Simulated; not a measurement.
Input and command of a plane-wave DFT calculation:

```yaml
crystal:
  lattice:
    - [0.0, 2.73125, 2.73125]
    - [2.73125, 0.0, 2.73125]
    - [2.73125, 2.73125, 0.0]
  atoms:
    - { symbol: Ca, position: [0.0, 0.0, 0.0] }
    - { symbol: F, position: [0.2316933638, 0.2683066362, 0.2316933638] }
    - { symbol: F, position: [0.7683066362, 0.7316933638, 0.7683066362] }
basis:
  ecutwfc: 500
kpoints:
  mp_grid: { grid: [8, 8, 8] }
hamiltonian:
  xc: r2scan
scf:
  occupations: { method: gaussian, width: 0.05 }
output:
  forces: true
  stress: true
  eigenvalues: true
```

```bash
dft run input.yaml --threads 2 --pin off --max-ram 5120MiB --backend cpu --events-out ev --progress --plain --runs-dir out
```

Processor: Intel(R) Xeon(R) Processor @ 2.50GHz (Skylake/Cascade Lake), 2 threads, on a host shared with other jobs.

Task: Estimate time, memory and problem size.

Result: About 7.1 s on 2 threads of Intel(R) Xeon(R) Processor @ 2.50GHz (Skylake/Cascade Lake), with other jobs on the host, peak memory 0.5 GiB. It solves 16 bands at 95 k points (the mesh reduced by symmetry) with about 1037 plane waves, in 6 SCF iterations.
